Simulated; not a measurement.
Crystal: CuO (Tenorite).

```
CELL_PARAMETERS angstrom
2.34185 -1.71130 0.00000
2.34185 1.71130 0.00000
-0.85003 0.00000 5.05787
ATOMIC_POSITIONS crystal
Cu 0.50000 0.00000 0.50000
Cu 0.00000 0.50000 0.00000
O 0.41840 0.58160 0.75000
O 0.58160 0.41840 0.25000
```

```yaml
Program: an electronic-structure code
Task: relaxation of cell and atoms
Functional: PBEsol
Potentials_or_basis: built-in PAW
Cutoff: "420 eV (not typed: the program's choice for these potentials)"
k_mesh: 10 × 10 × 5
Occupations: fermi-dirac, width 0.05 eV
Spin: no spin polarisation
```

At the start: volume 10.13 Å³/atom.

**Question.** Where does the relaxation end?

**Answer.** It ends after 21 steps and the volume is 10.67 Å³/atom (+5.2 %); space group P4_2/mmc (No. 131, to 0.05 Å).

Step by step:
| step | energy change (eV) | largest force (eV/Å) | volume (Å³) |
| --- | --- | --- | --- |
| 1 | 0.0000 | 0.3619 | 40.54 |
| 2 | -0.0231 | 0.2980 | 40.67 |
| 3 | -0.0694 | 0.0223 | 41.31 |
| 4 | -0.0825 | 0.0120 | 40.98 |
| 5 | -0.0871 | 0.0004 | 41.71 |
| 6 | -0.0872 | 0.0010 | 41.79 |
| 7 | -0.0872 | 0.0000 | 41.79 |
| 8 | -0.1169 | 0.0018 | 41.79 |
| 9 | -0.1289 | 0.0087 | 42.15 |
| 10 | -0.1325 | 0.0150 | 42.54 |
| 11 | -0.1331 | 0.0017 | 42.48 |
| 12 | -0.1438 | 0.0032 | 42.48 |
| 13 | -0.1466 | 0.0011 | 42.59 |
| 14 | -0.1466 | 0.0013 | 42.65 |
| 15 | -0.1467 | 0.0001 | 42.64 |
| 16 | -0.1488 | 0.0005 | 42.64 |
| 17 | -0.1492 | 0.0002 | 42.66 |
| 18 | -0.1492 | 0.0000 | 42.66 |
| 19 | -0.1495 | 0.0000 | 42.66 |
| 20 | -0.1495 | 0.0000 | 42.66 |
| 21 | -0.1495 | 0.0000 | 42.66 |

Final structure:
```yaml
crystal:
  lattice:
    - [2.04502, -2.04328, 0.15948]
    - [2.04502, 2.04328, 0.15948]
    - [-0.39784, 0.00000, 5.07417]
  atoms:
    - { symbol: Cu, position: [0.50000, 0.00000, 0.50000] }
    - { symbol: Cu, position: [0.00000, 0.50000, 0.00000] }
    - { symbol: O, position: [0.49989, 0.50011, 0.75000] }
    - { symbol: O, position: [0.50011, 0.49989, 0.25000] }
```

Caveat: the plane-wave basis is chosen anew once the cell has moved, so the energies of steps on either side of that aren't comparable; the pressure holds a Pulay correction of +0.7 GPa for the finite cutoff; the run has no spin polarisation; the PAW data sets come from PBE, with cores solved anew for the run's functional, which leaves a small shift of forces and pressure.

The PBEsol cell relaxation behind this (4 atoms in its input) took 2.9 min of wall time on 2 threads of Intel Xeon at 2.5 GHz (Skylake/Cascade Lake), with a peak memory of 0.46 GiB. The command was `dft run input.yaml --threads 2 --pin off --max-ram 5632MiB --backend cpu --events-out ev --progress --plain --runs-dir out`. The host was shared with other jobs. The program was a development build.
